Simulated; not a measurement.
Set up this calculation, as the native input.

| Item | Value |
| --- | --- |
| Task | relaxation of cell and atoms |
| Functional | PBEsol |
| Dispersion | D3(BJ) |
| Potentials or basis | built-in PAW |
| Cutoff | 420 eV (not typed: the program's choice for these potentials) |
| k mesh | 5 × 7 × 3 |
| Occupations | fermi-dirac, width 0.05 eV |
| Spin | no spin polarisation |

ZrS3:

```xyz
8
Lattice="5.1785 0.0000 0.0000 0.0000 3.6516 0.0000 -1.1882 0.0000 9.1208" Properties=species:S:1:pos:R:3 pbc="T T T"
Zr    3.2901    0.9129    3.1760
Zr    0.7002    2.7387    5.9448
S     2.2588    2.7387    1.6070
S     1.7315    0.9129    7.5138
S     3.2899    2.7387    5.0419
S     0.7004    0.9129    4.0789
S    -0.3281    0.9129    7.5164
S     4.3184    2.7387    1.6044
```

The cell comes from a database or a generator and needn't be the stable form of this composition.

The input as run:

input.yaml

```yaml
crystal:
  lattice:
    - [5.1784842734, 0.0, 0.0]
    - [0.0, 3.65162466, 0.0]
    - [-1.1882176588, 0.0, 9.120816197]
  atoms:
    - { symbol: Zr, position: [0.71524155, 0.25, 0.34821327] }
    - { symbol: Zr, position: [0.28475845, 0.75, 0.65178673] }
    - { symbol: S, position: [0.47661566, 0.75, 0.17618738] }
    - { symbol: S, position: [0.52338434, 0.25, 0.82381262] }
    - { symbol: S, position: [0.76213642, 0.75, 0.55279375] }
    - { symbol: S, position: [0.23786358, 0.25, 0.44720625] }
    - { symbol: S, position: [0.12573562, 0.25, 0.82409441] }
    - { symbol: S, position: [0.87426438, 0.75, 0.17590559] }
hamiltonian:
  xc: pbesol
  pseudopotentials: { kind: paw }
  dispersion: d3bj
kpoints:
  mp_grid: { grid: [5, 7, 3] }
scf:
  occupations: { method: fermi_dirac, width: 0.05 }
output:
  forces: true
  stress: true
  write_density: true
  write_potential: true
  elf: true
  volumetric_format: npy
relax:
  f_tol: 0.01
  max_steps: 40
  cell: { stress_tol: 0.05 }
```

Potentials or basis: built-in PAW.

Launch:

```sh
$ dft run input.yaml --threads 4 --pin off --max-ram 10240MiB --backend cpu --events-out ev --progress --plain --runs-dir out
```

It gave:

| Item | Value |
| --- | --- |
| Relaxed volume | 19.14 Å³/atom |
| Relaxed cell | a = 4.988 Å, b = 3.567 Å, c = 8.670 Å, α = 90.00°, β = 96.92°, γ = 90.00° |
| Space group after relaxing (to 0.05 Å) | P2_1/m (No. 11) |
| Energy gained by relaxing | 36.3 meV/atom |
| Ionic steps | 7 |
| Pressure after relaxing | 0.0 GPa |
| Largest force after relaxing | 0.005 eV/Å |
| Band gap on the k mesh | 0.84 eV, indirect (least direct gap 0.95 eV) |

Caveat: odd divisions of the mesh miss points on the zone boundary, where band edges often lie, so the gap on the mesh can be too wide; the plane-wave basis is chosen anew once the cell has moved, so the energies of steps on either side of that aren't comparable; the PAW data sets come from PBE, with cores solved anew for the run's functional, which leaves a small shift of forces and pressure.

Run time: 47 s on 4 threads of Arm Neoverse N1, on a shared host, peak memory 0.62 GiB.
